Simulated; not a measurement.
# Relaxing ZnGa$_{17}$N$_{18}$

Method: DFT r2SCAN, scalar-relativistic, plane waves, PAW. Settings: 500 eV cutoff, 2×2×2 k-mesh, shifted by half a step, Gaussian smearing of 0.01 eV, collinear spin.

What was changed: Zn on a Ga site (Wyckoff letter b), charge +0, atoms relaxed at the host's cell.

With moments and this functional the run may sit in a state above the lowest one.

In a supercell of 36 atoms the defect feels its periodic images, and the cell reads as a metal on the mesh, so a level in the gap can't be told from a carrier in the bands.

Command:

```bash
dft run input.yaml --threads 8 --pin off --max-ram 20480MiB --backend cpu --events-out ev --progress --plain --runs-dir out
```

Input:

```yaml
crystal:
  lattice:
    - [0.0, 5.5132855615, 5.1835829206]
    - [-4.7746453545, -2.7566427807, 5.1835829206]
    - [4.7746453545, -2.7566427807, 5.1835829206]
  atoms:
    - { symbol: Zn, position: [0.2738431687, 0.6135148449, 0.6272870442], spin: 0.2 }
    - { symbol: Ga, position: [0.6108135363, 0.6108135363, 0.277480203] }
    - { symbol: Ga, position: [0.277480203, 0.277480203, 0.9441468697] }
    - { symbol: Ga, position: [0.277480203, 0.9441468697, 0.277480203] }
    - { symbol: Ga, position: [0.6108135363, 0.277480203, 0.6108135363] }
    - { symbol: Ga, position: [0.9441468697, 0.6108135363, 0.9441468697] }
    - { symbol: Ga, position: [0.9441468697, 0.277480203, 0.277480203] }
    - { symbol: Ga, position: [0.6108135363, 0.9441468697, 0.9441468697] }
    - { symbol: Ga, position: [0.9441468697, 0.9441468697, 0.6108135363] }
    - { symbol: Ga, position: [0.5552579808, 0.8885913141, 0.5552579808] }
    - { symbol: Ga, position: [0.8885913141, 0.8885913141, 0.2219246474] }
    - { symbol: Ga, position: [0.5552579808, 0.5552579808, 0.8885913141] }
    - { symbol: Ga, position: [0.5552579808, 0.2219246474, 0.2219246474] }
    - { symbol: Ga, position: [0.8885913141, 0.5552579808, 0.5552579808] }
    - { symbol: Ga, position: [0.2219246474, 0.8885913141, 0.8885913141] }
    - { symbol: Ga, position: [0.2219246474, 0.5552579808, 0.2219246474] }
    - { symbol: Ga, position: [0.8885913141, 0.2219246474, 0.8885913141] }
    - { symbol: Ga, position: [0.2219246474, 0.2219246474, 0.5552579808] }
    - { symbol: "N", position: [0.400560924, 0.7223560618, 0.7584444308], spin: 0.2 }
    - { symbol: "N", position: [0.7364086859, 0.7364086859, 0.4030753526] }
    - { symbol: "N", position: [0.4030753526, 0.4030753526, 0.0697420192] }
    - { symbol: "N", position: [0.4030753526, 0.0697420192, 0.4030753526] }
    - { symbol: "N", position: [0.7364086859, 0.4030753526, 0.7364086859] }
    - { symbol: "N", position: [0.0697420192, 0.7364086859, 0.0697420192] }
    - { symbol: "N", position: [0.0697420192, 0.4030753526, 0.4030753526] }
    - { symbol: "N", position: [0.7364086859, 0.0697420192, 0.0697420192] }
    - { symbol: "N", position: [0.0697420192, 0.0697420192, 0.7364086859] }
    - { symbol: "N", position: [0.3435113275, 0.6812886249, 0.3538990105], spin: 0.2 }
    - { symbol: "N", position: [0.6808531303, 0.6808531303, 0.0141864637] }
    - { symbol: "N", position: [0.3435339145, 0.3448101141, 0.6782078762], spin: 0.2 }
    - { symbol: "N", position: [0.347519797, 0.0141864637, 0.0141864637] }
    - { symbol: "N", position: [0.6808531303, 0.347519797, 0.347519797] }
    - { symbol: "N", position: [0.0137291978, 0.6828856032, 0.6615135157], spin: 0.2 }
    - { symbol: "N", position: [0.0141864637, 0.347519797, 0.0141864637] }
    - { symbol: "N", position: [0.6808531303, 0.0141864637, 0.6808531303] }
    - { symbol: "N", position: [0.0141864637, 0.0141864637, 0.347519797] }
  host:
    lattice:
      - [3.183096903, 0.0, 0.0]
      - [-1.5915484515, 2.7566427807, 0.0]
      - [0.0, 0.0, 5.1835829206]
    atoms:
      - { symbol: Ga, position: [0.6666666667, 0.3333333333, 0.4991072756] }
      - { symbol: Ga, position: [0.3333333333, 0.6666666667, 0.9991072756] }
      - { symbol: "N", position: [0.6666666667, 0.3333333333, 0.8758927244] }
      - { symbol: "N", position: [0.3333333333, 0.6666666667, 0.3758927244] }
basis:
  ecutwfc: 500
  xc_grid: 3
kpoints:
  mp_grid: { grid: [2, 2, 2], shift: [0.5, 0.5, 0.5] }
hamiltonian:
  xc: r2scan
scf:
  occupations: { method: gaussian, width: 0.01 }
output:
  forces: true
  stress: false
  eigenvalues: true
  populations: true
  charged_corrections:
    defect_position: [0.2774802, 0.61081354, 0.61081354]
    epsilon: [[9.5599, 0.0, 0.0], [0.0, 9.5599, 0.0], [0.0, 0.0, 10.5695]]
  write_density: true
  write_potential: true
  elf: true
  volumetric_format: npy
magnetization:
  spin_polarized: true
relax:
  adjacent_minimum: "off"
  f_tol: 0.025
  max_steps: 45
```

F is the free energy.

Steps:

| step | F − F(1) (eV) | largest force component (eV/Å) |
| --- | --- | --- |
| 1 | 0.0000 | 2.877 |
| 2 | -0.4800 | 1.459 |
| 3 | -0.6484 | 0.117 |
| 4 | -0.6486 | 0.096 |
| 5 | -0.6503 | 0.007 |
| 6 | -0.6503 | 0.004 |
| 7 | -0.6503 | 0.001 |

Relaxed structure:

```yaml
crystal:
  lattice:
    - [0.00000, 5.51329, 5.18358]
    - [-4.77465, -2.75664, 5.18358]
    - [4.77465, -2.75664, 5.18358]
  atoms:
    - { symbol: Zn, position: [0.27830, 0.61171, 0.61340] }
    - { symbol: Ga, position: [0.61011, 0.61025, 0.27931] }
    - { symbol: Ga, position: [0.27713, 0.27830, 0.94404] }
    - { symbol: Ga, position: [0.27683, 0.94353, 0.27931] }
    - { symbol: Ga, position: [0.60975, 0.27772, 0.61180] }
    - { symbol: Ga, position: [0.94488, 0.61055, 0.94404] }
    - { symbol: Ga, position: [0.94365, 0.27706, 0.27815] }
    - { symbol: Ga, position: [0.60998, 0.94340, 0.94424] }
    - { symbol: Ga, position: [0.94430, 0.94316, 0.61180] }
    - { symbol: Ga, position: [0.55478, 0.88819, 0.55722] }
    - { symbol: Ga, position: [0.88788, 0.88804, 0.22229] }
    - { symbol: Ga, position: [0.55479, 0.55629, 0.88880] }
    - { symbol: Ga, position: [0.55462, 0.22129, 0.22229] }
    - { symbol: Ga, position: [0.88797, 0.55556, 0.55633] }
    - { symbol: Ga, position: [0.22288, 0.88821, 0.88880] }
    - { symbol: Ga, position: [0.22182, 0.55524, 0.22200] }
    - { symbol: Ga, position: [0.88802, 0.22143, 0.88888] }
    - { symbol: Ga, position: [0.22214, 0.22139, 0.55633] }
    - { symbol: N, position: [0.40653, 0.73995, 0.74103] }
    - { symbol: N, position: [0.73547, 0.73610, 0.40331] }
    - { symbol: N, position: [0.40278, 0.40235, 0.06981] }
    - { symbol: N, position: [0.40268, 0.06888, 0.40331] }
    - { symbol: N, position: [0.73561, 0.40236, 0.73711] }
    - { symbol: N, position: [0.06894, 0.73620, 0.06980] }
    - { symbol: N, position: [0.06907, 0.40249, 0.40339] }
    - { symbol: N, position: [0.73580, 0.06922, 0.07012] }
    - { symbol: N, position: [0.06895, 0.06903, 0.73711] }
    - { symbol: N, position: [0.34863, 0.68204, 0.33956] }
    - { symbol: N, position: [0.68130, 0.68019, 0.01584] }
    - { symbol: N, position: [0.34889, 0.33898, 0.68284] }
    - { symbol: N, position: [0.34677, 0.01472, 0.01584] }
    - { symbol: N, position: [0.68027, 0.34682, 0.34799] }
    - { symbol: N, position: [0.00557, 0.68231, 0.68284] }
    - { symbol: N, position: [0.01357, 0.34698, 0.01471] }
    - { symbol: N, position: [0.68134, 0.01476, 0.68126] }
    - { symbol: N, position: [0.01340, 0.01369, 0.34799] }
```

The run converged. Time: 6.9 min on 8 threads of Intel(R) Xeon(R) Processor @ 2.50GHz (Skylake/Cascade Lake), with other jobs on the host, peak memory 4.3 GiB.